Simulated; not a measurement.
## MgCd, space group P4/mmm: a convergence test of the plane-wave cutoff, step by step

Program: the Python package of the program (0.2.0).

Contents of `mgcd.xyz`:
```text
2
Lattice="3.31428776 0.0 0.0 0.0 3.31428776 0.0 0.0 0.0 3.83553845" Properties=species:S:1:pos:R:3 pbc="T T T"
Mg    1.65714388    1.65714388    1.91776923
Cd    0.00000000    0.00000000    0.00000000
```

The cells in order, each with its output:

**Cell 1**
```python
import dft
import matplotlib.pyplot as plt

crystal = dft.Crystal.from_extxyz('mgcd.xyz')
```

**Cell 2**
```python
calc = (
    crystal.calculation()
    .functional('lda')
    .mixing('anderson')
    .occupations('methfessel_paxton')
    .kpoints(mesh=(9, 9, 8))
)
```

**Cell 3**
```python
rows = []
for value in [300, 375, 450, 525]:
    data = calc.basis(value).run().report
    rows.append((value, data['free_energy_ev'] / len(data['lattice']['sites']), data['n_iterations'], data['n_pw']))
```
Output:
```text
DeckWarning: basis.ecutwfc = 300 eV is below the records' recommended 420 eV, and the density's cutoff is lower with it unless basis.ecutrho_ratio is high enough to keep the records' density cutoff: compare with a run at a higher cutoff
DeckWarning: basis.ecutwfc = 375 eV is below the records' recommended 420 eV, and the density's cutoff is lower with it unless basis.ecutrho_ratio is high enough to keep the records' density cutoff: compare with a run at a higher cutoff
```

**Cell 4**
```python
print(' cutoff (eV)   F/atom (eV)    iterations   plane waves')
for row in rows:
    print(f'{str(row[0]):>12s}  {row[1]:12.5f}  {row[2]:12d}  {row[3]:12d}')
```
Output:
```text
 cutoff (eV)   F/atom (eV)    iterations   plane waves
         300   -5009.78378             5           495
         375   -5009.86091             6           685
         450   -5009.86156             6           945
         525   -5009.86181             6          1159
```

**Cell 5**
```python
# differences from the last row
for row in rows[:-1]:
    shift = 1000 * (row[1] - rows[-1][1])
    print(f'{row[0]}: {shift:+.2f} meV/atom' + ('  (within 5 meV)' if abs(shift) < 5 else ''))
plt.figure(figsize=(4.5, 3))
plt.plot([str(row[0]) for row in rows], [1000 * (row[1] - rows[-1][1]) for row in rows], 'o-')
plt.xlabel('cutoff (eV)')
plt.ylabel('F - F(last) (meV/atom)')
plt.tight_layout()
plt.savefig('ecut.png', dpi=100)
```
Output:
```text
300: +78.03 meV/atom
375: +0.89 meV/atom  (within 5 meV)
450: +0.24 meV/atom  (within 5 meV)
```

From 375 eV on it stays within 5 meV an atom of the value at 525 eV; the first row (300 eV) is off by 78.0 meV and the last but one by 0.24 meV. The energy falls steadily, as expected when plane waves are added. The last run costs about 2.4 times the first.

Reading the output:
- For a metal this k-point mesh is coarse: on a finer one energies can move by several to tens of meV an atom and pressures by half a GPa or more, differences at one mesh by less.
- The structure comes from a database of computed cells and needn't be a stable or known phase.
- Warnings are shown shortened and without file and line.
- Shifts are counted from the last row, which is itself no proven limit.
- Finished in 16 s on 1 thread of Arm Neoverse N1, on a shared host, peak memory 0.44 GiB.

(Lines on the test bed's own set-up are left out of the output.)
